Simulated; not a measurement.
Cu2O (Cuprite):

```
Cu O
1.0
     4.26000    0.00000    0.00000
     0.00000    4.26000    0.00000
     0.00000    0.00000    4.26000
Cu O
4 2
Direct
  0.75000 0.25000 0.75000
  0.75000 0.75000 0.25000
  0.25000 0.75000 0.75000
  0.25000 0.25000 0.25000
  0.50000 0.50000 0.50000
  0.00000 0.00000 0.00000
```

| Item | Value |
| --- | --- |
| Program | unnamed code |
| Task | relaxation of cell and atoms |
| Functional | PBE |
| Potentials or basis | built-in PAW |
| Cutoff | 420 eV (not typed: the program's choice for these potentials) |
| k mesh | 6 × 6 × 6 |
| Occupations | fermi-dirac, width 0.05 eV |
| Spin | no spin polarisation |

At the start: volume 12.88 Å³/atom.

Problem. How do energy, volume and symmetry change on relaxing?

Solution. It ends after 7 steps and the volume is 13.24 Å³/atom (+2.7 %); space group Pn-3m (No. 224, to 0.05 Å).

Step by step:
| step | energy change (eV) | largest force (eV/Å) | volume (Å³) |
| --- | --- | --- | --- |
| 1 | 0.0000 | 0.0000 | 77.31 |
| 2 | -0.0121 | 0.0000 | 78.26 |
| 3 | -0.0152 | 0.0000 | 79.31 |
| 4 | -0.0151 | 0.0000 | 79.35 |
| 5 | -0.0207 | 0.0000 | 79.35 |
| 6 | -0.0206 | 0.0000 | 79.42 |
| 7 | -0.0207 | 0.0000 | 79.42 |

Final structure:
```cif
data_structure
_symmetry_space_group_name_H-M 'P 1'
_symmetry_Int_Tables_number 1
_cell_length_a 4.2985
_cell_length_b 4.2985
_cell_length_c 4.2985
_cell_angle_alpha 90.000
_cell_angle_beta 90.000
_cell_angle_gamma 90.000
_cell_volume 79.42
loop_
_atom_site_label
_atom_site_type_symbol
_atom_site_fract_x
_atom_site_fract_y
_atom_site_fract_z
_atom_site_occupancy
Cu1 Cu 0.75000 0.25000 0.75000 1
Cu2 Cu 0.75000 0.75000 0.25000 1
Cu3 Cu 0.25000 0.75000 0.75000 1
Cu4 Cu 0.25000 0.25000 0.25000 1
O1 O 0.50000 0.50000 0.50000 1
O2 O 0.00000 0.00000 0.00000 1
```

Caveat: the plane-wave basis is chosen anew once the cell has moved, so the energies of steps on either side of that aren't comparable; the pressure holds a Pulay correction of +0.4 GPa for the finite cutoff; the run has no spin polarisation.

Run time: the PBE cell relaxation behind this (6 atoms in its input) took 32 s of wall time on 2 threads of Intel Xeon at 2.5 GHz (Skylake/Cascade Lake), with a peak memory of 0.43 GiB. Command: `dft run input.yaml --threads 2 --pin off --max-ram 5632MiB --backend cpu --events-out ev --progress --plain --runs-dir out`. The host was shared, so the time is rough. The program was a development build.
